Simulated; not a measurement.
Rb-85 NMR of the central transition in RbPH2O4

Cell: a Materials Project structure (computed, not necessarily an observed phase), taken as it stands.

Space group I-42d (No. 122); a = 7.6300, c = 7.4806 Å.

```csv
site,Wyckoff,site symmetry,x,y,z
Rb,4b,-4..,0.0000,0.0000,0.5000
H,8d,.2.,0.3651,0.2500,0.6250
P,4a,-4..,0.0000,0.0000,0.0000
O,16e,1,0.8594,0.9082,0.1181
```

One atom of each set is listed; the run and its k-mesh use a cell of 16 atoms with edges of 6.56, 6.56, 6.56 Å.

Computed with an electronic-structure code: DFT, PBE, plane waves and PAW, scalar-relativistic, 420 eV cutoff, Γ-centred 4×4×4 k-points, Fermi–Dirac smearing 0.02 eV.

Rb-85 has I = 5/2 and Q = 276.0 mb (Pyykkö 2018); at 23.5 T its Larmor frequency is ν₀ = 96.9 MHz. Only the quadrupole interaction is simulated: positions count from each site's isotropic chemical shift, and shift anisotropy, dipolar and J coupling are left out.

Simulated pattern of one Rb site (static powder, Gaussian broadening 4 kHz):

offset (kHz), height and a bar:
```
   -56.46          1 
   -54.14         14 ####
   -51.82         70 #####################
   -49.49        100 ##############################
   -47.17         75 ######################
   -44.85         57 #################
   -42.53         48 ##############
   -40.21         43 #############
   -37.89         39 ############
   -35.57         37 ###########
   -33.25         34 ##########
   -30.93         33 ##########
   -28.61         32 #########
   -26.29         31 #########
   -23.97         30 #########
   -21.65         29 #########
   -19.33         29 #########
   -17.01         28 ########
   -14.68         28 ########
   -12.36         28 ########
   -10.04         27 ########
    -7.72         27 ########
    -5.40         27 ########
    -3.08         27 ########
    -0.76         25 ########
     1.56         22 #######
     3.88         22 ######
     6.20         22 #######
     8.52         23 #######
    10.84         24 #######
    13.16         26 ########
    15.48         28 ########
    17.80         30 #########
    20.13         34 ##########
    22.45         40 ############
    24.77         53 ################
    27.09         71 #####################
    29.41         49 ###############
    31.73         10 ###
    34.05          0
```

Task: Which |C_Q| and η does the pattern imply?

Result: The pattern spans 80.0 kHz before broadening and its centre of gravity is at -15.4 kHz, which fixes P_Q; the places of the horns and steps fix η. That gives P_Q = 15.8 MHz, |C_Q| = 15.8 MHz and η = 0.00. The sign of C_Q can't be read from the pattern.

An axis of threefold or higher order runs through Rb, so V_zz lies along it and η is zero.

Without spin–orbit coupling (the program notes it for Rb) the gradients can shift by some per cent, and by up to a factor of two, as the program warns.

Timing: the run behind this (16 atoms in its input) took 22 s of wall time on one thread of Arm Neoverse V1. The command was `dft run input.yaml --threads 1 --pin off --max-ram 2560MiB --backend cpu --events-out ev --progress --plain --runs-dir out`. The host was shared with other jobs. The program was a development build.
